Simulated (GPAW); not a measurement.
## NbRu: electron localisation function with revPBE+D3(BJ)+U

The system is NbRu.

```
Ru Nb
1.0
     3.18400    0.00000    0.00000
     0.00000    3.18400    0.00000
     0.00000    0.00000    3.18400
Ru Nb
1 1
Direct
  0.50000 0.50000 0.50000
  0.00000 0.00000 0.00000
```

```yaml
Program: GPAW 26.7.0
Task: electron localisation function
Functional: revPBE
Dispersion: D3(BJ)
Potentials_or_basis: the program's PAW data sets (release 1.2.1) made for this functional
Cutoff: 600 eV
Basis: pw
k_mesh: 8 × 8 × 8
Occupations: methfessel-paxton, width 0.1 eV
Spin: no spin polarisation
Hubbard_terms: Nb d U = 2 eV, Ru d U = 5.3 eV
Smearing_order: 1
Maxiter: 150
```

```json
{
  "Pressure": "-11.2 GPa",
  "Band gap on the k mesh": "none (metal or under the smearing width)",
  "Dispersion energy per atom": "-1.229 eV"
}
```

Levels at points of the mesh, in eV from the Fermi level:
```tsv
k point	band 12	band 13	band 14	band 15	band 16	band 17
(0.00, 0.00, 0.00)	-3.86	-3.86	-3.86	1.01	1.01	2.94
(0.50, 0.00, 0.00)	-4.02	-3.24	-3.15	-2.56	-0.24	-0.24
(0.50, 0.50, 0.00)	-5.20	0.50	0.52	0.62	0.85	0.85
(0.50, 0.50, 0.50)	-2.85	-2.85	-2.85	0.60	0.60	3.02
```

It took 28 s on 1 thread of Arm Neoverse V1 (shared host), peak memory 0.16 GiB.

Caveat: this smearing can pin the Fermi level at a band edge; U without spin polarisation on a metal has little footing; pairwise dispersion overbinds metals, which lowers pressure and volume; the U is typed as a test and isn't derived for this compound.
